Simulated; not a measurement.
Runs of the program on BaHg. Symmetry: Pm-3m, No. 221, cubic system. The conventional cell has a = 4.179 Å, b = 4.179 Å, c = 4.179 Å, α = 90.00°, β = 90.00°, γ = 90.00°. Hg (site symmetry m-3m) has 8 Ba at 3.62 Å as nearest neighbours. Ba (site symmetry m-3m) has 8 Hg at 3.62 Å as nearest neighbours. The cell comes from a database or a generator and needn't be the stable form of this composition.

```tsv
level	spin	k mesh	cutoff (eV)	gap on the mesh (eV)	pressure (GPa)
BLYP	off	7 × 7 × 7	420	none	2.4
revPBE	off	7 × 7 × 7	420	none	(b)
PBEsol	off	7 × 7 × 7	420	none	-1.5
LDA	off	7 × 7 × 7	420	none	(a)
PBEsol	off	5 × 5 × 5	420	none	-1.5
r2SCAN	off	7 × 7 × 7	500	none	-0.2
RPBE	off	7 × 7 × 7	420	none	1.9
PBEsol	SOC, no magnetisation	5 × 5 × 5	420	none	-1.8
```

Alike in all rows: task band structure; potentials or basis built-in PAW; cell as given; smearing fermi-dirac 0.05 eV.

Fill in the values left out.

(a) -2.9; (b) 1.5.

Caveats: the PAW data sets come from PBE, with cores solved anew for the run's functional, which leaves a small shift of forces and pressure; spin-orbit coupling is left out, which moves the levels of the heavy elements (some runs).

A k mesh can miss the band edges, and rows without SOC leave out spin-orbit coupling on Ba, Hg.

A gap of «none» marks a metal or a gap under the smearing width.

Runs at the PBE level aren't shown here.

Time and hardware: 8 timed runs behind this (inputs of 2 atoms) took 2.2 to 18 s of wall time each (median 3.3 s), on 2 threads of Arm Neoverse V1. Among them: PBEsol band structure (2 runs), 2.2 to 2.9 s each; revPBE band structure, 3.1 s; BLYP band structure, 3.9 s; PBEsol band structure with spin-orbit coupling, 18 s. Each time covers all that its run computed. The hosts were shared, and the program was a development build.
